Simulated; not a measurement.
Sensitivity of the gradients in ZrO2 with boron replacing Zr to the input

Cell: a supercell of ZrO2 (baddeleyite type, P2_1/c) built from a COD entry (perhaps calculated rather than measured), with all atoms left at the host's positions.

```xyz
24
Lattice="-0.8478 5.2023 5.2552 4.3009 0.0000 5.2552 5.1487 5.2023 0.0000" Properties=species:S:1:pos:R:3 pbc="T T T"
B     0.3971    5.4088    6.3535
Zr    5.5458    5.4088    6.3535
Zr    3.4799    2.8077    1.5293
Zr    7.7809    8.0100    6.7844
Zr    3.0560    4.9958    4.1568
Zr    8.2047    4.9958    4.1568
Zr    0.8210    2.3946    3.7259
Zr    5.1219    7.5969    8.9811
O     1.9055    3.9324    2.5183
O     6.2065    9.1347    7.7734
O     1.9715    6.5336    5.3645
O     7.1202    6.5336    5.3645
O     2.3954    1.2699    2.7369
O     6.6964    6.4722    7.9920
O     1.4816    3.8710    5.1459
O     6.6303    3.8710    5.1459
O     0.0637    1.7246    1.8199
O     4.3647    6.9269    7.0750
O     4.6611    4.3257    0.8077
O     3.8133    4.3257    6.0629
O     4.2372    3.4777    3.4353
O     8.5381    8.6800    8.6905
O     4.7886    6.0789    4.4474
O     3.9408    6.0789    9.7026
```

Atoms are numbered from 1 in the order listed; like atoms form one site, named after its first atom.

Reference run. The numbers come from a DFT calculation (PBE, plane waves and PAW, scalar-relativistic, 420 eV cutoff, Γ-centred 3×3×3 k-points, Fermi–Dirac smearing 0.01 eV, cell charge -1).

(1) The input is changed as follows: `scf.occupations.method`: fermi_dirac → cold; `scf.occupations.width`: 0.01 → 0.1; `scf.eigensolver.kind`: not typed → davidson; `basis.precision`: not typed → f64; `scf.lower_state_search`: not typed → off. What happens to V_zz (10²¹ V/m²) and η?

Answers

(1) 

```
site  atom  V_zz reference  η reference  V_zz changed  η changed
   B     1            0.17         0.63          0.17       0.63
 Zr3     3            5.27         0.66          5.27       0.66
 Zr4     4            5.24         0.31          5.24       0.31
 Zr5     5            4.69         0.29          4.69       0.29
 Zr6     6            5.98         0.26          5.98       0.26
 Zr7     7            5.07         0.39          5.07       0.39
 Zr8     8            5.26         0.37          5.26       0.37
 O13    13            1.80         0.41          1.80       0.41
 O14    14            0.87         0.20          0.87       0.20
 O17    17            9.61         0.15          9.61       0.15
 O19    19            8.00         0.15          8.00       0.15
 O22    22            1.27         0.23          1.27       0.23
```

All printed values agree. The table leaves out 12 of the 24 sites, with |V_zz| up to 6.81; their tensors move by 0.01 at most along any direction. The gap of 2.0 eV is far wider than the smearing, so the levels stay full or empty whatever the smearing's form; with a small gap this would fail. SCF iterations: 11 and 10.

On the reference run: The defect repeats with the cell of 24 atoms, so it feels its images: sites between two images don't show the values beside a lone defect, and zeros or small values of η there can come from the images' arrangement. O and Zr carry a gradient in the pure host already, so the values there aren't the defect's effect alone. A uniform background compensates the cell's charge. Without spin–orbit coupling (the program notes it for Zr) the gradients can shift by some per cent, and by up to a factor of two, as the program warns. The neighbours have not yet relaxed around the defect (largest force 2.1 eV/Å), so a real crystal will differ.

Cost: of two timed runs behind this (inputs of 24 atoms), the shorter took 3.5 min of wall time and the longer 5.3 min, on one thread of Arm Neoverse N1. Launch command: `dft run input.yaml --threads 1 --pin off --max-ram 3072MiB --backend cpu --events-out ev --progress --plain --runs-dir out`. The machines were shared, and the program was a development build.
